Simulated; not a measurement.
## Fe: convergence with k mesh

Input of the first run (k mesh 4 × 4 × 4); the others differ in this setting and in those tied to it:

The input input.yaml:

```yaml
crystal:
  lattice:
    - [0.022659, 1.950637, 1.983711]
    - [1.540589, 0.037744, 1.963694]
    - [1.534376, 1.925584, 0.042032]
  atoms:
    - { symbol: Fe, position: [0.001463, -0.010658, 0.003231], spin: 3.0 }
hamiltonian:
  xc: pbe
  pseudopotentials: { kind: paw }
magnetization:
  spin_polarized: true
kpoints:
  mp_grid: { grid: [4, 4, 4] }
scf:
  occupations: { method: methfessel_paxton, width: 0.1 }
output:
  forces: true
  stress: true
  eigenvalues: true
```

Potentials or basis: built-in PAW.

Command:

```sh
$ dft run input.yaml --threads 2 --pin off --max-ram 5632MiB --backend cpu --events-out ev --progress --plain --runs-dir out
```

The cell isn't the ideal one: cell strained at random at fixed volume.

This isn't the form of Fe at room conditions, which is bcc.

Hardware: 2 threads of Intel(R) Xeon(R) 6975P-C (Granite Rapids) (shared host).

Task: The values tried are 4 × 4 × 4, 5 × 5 × 5, 6 × 6 × 6, 7 × 7 × 7, 9 × 9 × 9, 12 × 12 × 12, 15 × 15 × 15, 18 × 18 × 18, 21 × 21 × 21, loosest first. From which on does the energy stay within 1 meV/atom of the tightest run that finished?

Result: From 18 × 18 × 18 on.

```csv
k mesh,"energy less the tightest run, at zero smearing (meV/atom)",pressure (GPa),absolute moment (μB),SCF cycles,CPU time (s),peak memory (GiB)
4 × 4 × 4,-1.30,-6.37,1.99,22,2.3,0.31
5 × 5 × 5,60.48,-0.75,2.22,14,2.1,0.32
6 × 6 × 6,-27.59,1.03,2.39,11,2.6,0.34
7 × 7 × 7,-2.31,-0.10,2.31,12,4,0.36
9 × 9 × 9,-4.41,-0.56,2.30,13,8.2,0.42
12 × 12 × 12,-2.96,0.32,2.34,12,18,0.58
15 × 15 × 15,-2.13,-0.01,2.32,11,34,0.81
18 × 18 × 18,-0.74,0.08,2.33,12,62,1.2
21 × 21 × 21,0.00,0.03,2.32,12,91,1.6
```

Against the tightest run, the pressure stays within 0.1 GPa from 15 × 15 × 15 on; the absolute moment stays within 0.02 μB from 12 × 12 × 12 on. Meshes of other sizes hit other points, so gaps and Fermi surfaces needn't settle smoothly. The tightest run that finished is the yardstick and may itself not be fully converged.
